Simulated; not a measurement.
## Ga2CoS4: relaxation of the atoms with PBE

Ga2CoS4:

```
CELL_PARAMETERS angstrom
-2.59307 2.64599 5.25685
2.59307 -2.64599 5.25685
2.59307 2.64599 -5.25685
ATOMIC_POSITIONS crystal
Ga 0.25000 0.75000 0.50000
Ga 0.50000 0.50000 0.00000
Co 0.00000 0.00000 0.00000
S 0.63281 0.12513 0.01147
S 0.37866 0.36719 0.49232
S 0.87487 0.88634 0.50768
S 0.11366 0.62134 0.98853
```

The cell comes from a database or a generator and needn't be the stable form of this composition.

The cell isn't the ideal one: strained by -2 %.

| Item | Value |
| --- | --- |
| Program | unnamed code |
| Task | relaxation of the atoms |
| Functional | PBE |
| Potentials or basis | built-in PAW |
| Cutoff | 420 eV (not typed: the program's choice for these potentials) |
| k mesh | 5 × 5 × 5 |
| Occupations | fermi-dirac, width 0.05 eV |
| Spin | collinear spin, ferromagnetic start |
| Starting moments | [0.0, 0.0, 2.0, 0.0, 0.0, 0.0, 0.0] μB |

- Energy gained by relaxing: 1.0 meV/atom
- Ionic steps: 3
- Pressure after relaxing: 1.0 GPa
- Largest force after relaxing: 0.010 eV/Å
- Band gap on the k mesh: 0.62 eV, indirect (least direct gap 0.73 eV)
- Net moment: 3.00 μB per cell
- Absolute moment: 3.01 μB per cell
- Site moments: Ga +0.01; Co +2.14; S +0.09 μB

Forces in eV/Å, atoms in the order of the input:
```
Ga   0.000  0.000  0.004
Ga   0.000  0.000  0.005
Co   0.000  0.000  0.003
S   -0.004 -0.009 -0.003
S   -0.002  0.006 -0.003
S    0.002 -0.006 -0.003
S    0.004  0.009 -0.003
```

Stress tensor (GPa, compression positive):
```
 1.49 -0.01  0.00
-0.01  0.84  0.00
 0.00  0.00  0.82
```

The path:
```
step  energy change (eV)  largest force (eV/Å)
   1              0.0000                0.1673
   2             -0.0061                0.0481
   3             -0.0068                0.0104
```

Final structure:
```
Ga Co S
1.0
    -2.59307    2.64599    5.25685
     2.59307   -2.64599    5.25685
     2.59307    2.64599   -5.25685
Ga Co S
2 1 4
Cartesian
  2.5931 0.0000 2.6283
  0.0000 0.0000 5.2660
  0.0000 0.0000 -0.0093
  -1.2681 1.3828 3.9146
  1.2250 1.3408 1.3424
  1.3681 1.3052 6.5993
  3.8611 1.2632 -1.3423
```

Levels at points of the mesh, in eV from the valence-band top:
Spin up:
```tsv
k point	band 32	band 33	band 34	band 35	band 36	band 37	band 38	band 39
(0.00, 0.00, 0.00)	-1.33	-0.14	-0.11	-0.06	1.87	2.92	3.19	4.86
```
Spin down:
| k point | band 28 | band 29 | band 30 | band 31 | band 32 | band 33 | band 34 | band 35 | band 36 | band 37 |
| --- | --- | --- | --- | --- | --- | --- | --- | --- | --- | --- |
| (0.00, 0.00, 0.00) | -1.70 | -1.47 | -1.39 | -0.86 | -0.20 | 1.04 | 1.28 | 1.31 | 2.03 | 3.36 |

It took 53 s on 4 threads of Arm Neoverse V1, on a shared host, peak memory 0.75 GiB.

Caveat: odd divisions of the mesh miss points on the zone boundary, where band edges often lie, so the gap on the mesh can be too wide; a cell with one magnetic atom can't hold antiferromagnetic order, which such compounds often take; the thresholds are loose for stress. A k mesh can miss the band edges.
